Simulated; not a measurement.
# SiOs (Pm-3m), a vibration from a frozen displacement

Theory: DFT LDA, scalar-relativistic, plane waves, PAW. Cutoff 420 eV, Γ-centred 16×16×16 k-points, Gaussian smearing of 0.15 eV. Spin–orbit coupling is left out, which matters for the heavy elements here. No spin polarisation. Energies are free energies at this smearing, counted from the undisturbed cell; pressure is positive in compression.

Zero of the scan (as given, not relaxed at this level; it stands at -5.7 GPa, and it needn't be the usual structure):

```
Si Os
1.0
     2.93779    0.00000    0.00000
     0.00000    2.93779    0.00000
     0.00000    0.00000    2.93779
Si Os
1 1
Direct
  0.50000 0.50000 0.50000
  0.00000 0.00000 0.00000
```

Every Si atom is moved by x along the Cartesian unit vector (-0.577, -0.577, -0.577); the cell and all other atoms stay fixed. The cell's volume is 25.35 Å³; the moved atoms weigh 28.085 u together and the others 190.230 u. Some rows repeat others by symmetry and weren't run.

| x (Å) | ΔE (meV/cell) | total force on the moved atoms along the move (eV/Å) | pressure (GPa) |
| --- | --- | --- | --- |
| -0.5000 | 1151.14 | 6.9299 | 25.1478 |
| -0.4375 | 777.97 | 5.0872 | 17.0895 |
| -0.3750 | 506.64 | 3.6569 | 10.5222 |
| -0.3125 | 313.90 | 2.5607 | 5.2569 |
| -0.2500 | 180.98 | 1.7322 | 1.1442 |
| -0.1250 | 38.47 | 0.6528 | -4.0554 |
| 0.0000 | 0.00 | 0.0000 | -5.7136 |
| 0.1250 | 38.47 | -0.6528 | -4.0554 |
| 0.2500 | 180.98 | -1.7322 | 1.1442 |
| 0.3125 | 313.90 | -2.5607 | 5.2569 |
| 0.3750 | 506.64 | -3.6569 | 10.5222 |
| 0.4375 | 777.97 | -5.0872 | 17.0895 |
| 0.5000 | 1151.14 | -6.9299 | 25.1478 |

Task: What frequency belongs to this motion?

Result: The force constant is k = −dF/dx = 5.222 eV/Å², from the parabola through x = -0.1250, 0 and 0.1250. In every cell the moved atoms swing against the rest, so the mass is μ = m₁m₂/(m₁ + m₂) = 24.472 u, and ν̃ = 521.5 cm⁻¹ × √(|k|/μ) = 241 cm⁻¹, at this cell's pressure of -5.7 GPa. Steps this long are already anharmonic: the energies of the same points give k = 4.925 eV/Å², so the harmonic k is uncertain by that gap or more. To first order in x, and within 1 %, the force on every atom lies along the move and, within each of the two groups, in proportion to the atom's mass, so this is itself a mode at the zone centre of this cell.

Task: How far does the harmonic law reach?

Result: At x = -0.500 Å, kx²/2 = 652.81 meV against the computed 1151.14 meV (+76.3 %): the well stiffens in this direction at large amplitude.

Task: The pressure changes with x². What does that say about the frequency under compression?

Result: With E = k(V)x²/2, k ∝ V^(−2γ) and x scaling with the cell as V^(1/3), P − P0 = −∂E/∂V = (2γ − 2/3) ΔE/V. At x = 0.1250 Å, V(P − P0) = 25.35 × 1.65817 / 160.2 eV = 262.41 meV and ΔE = 38.47 meV, so γ = 1/3 + V(P − P0)/(2ΔE) = 3.74. This is the Grüneisen parameter of the motion under uniform scaling of the cell: shrinking the cell evenly by 1 % in volume raises the frequency by about 3.74 %.

In a metal these slopes depend on the k mesh and the smearing.

Run times: 7 of the runs behind this (LDA single point; inputs of 2 atoms) needed 3.3 to 15 s of wall time each (median 14 s), on one thread (processor not recorded). Launch command: `dft run input.yaml --threads 1 --pin off --max-ram 1228MiB --backend cpu --events-out ev --progress --plain --runs-dir out`. The program was a development build.
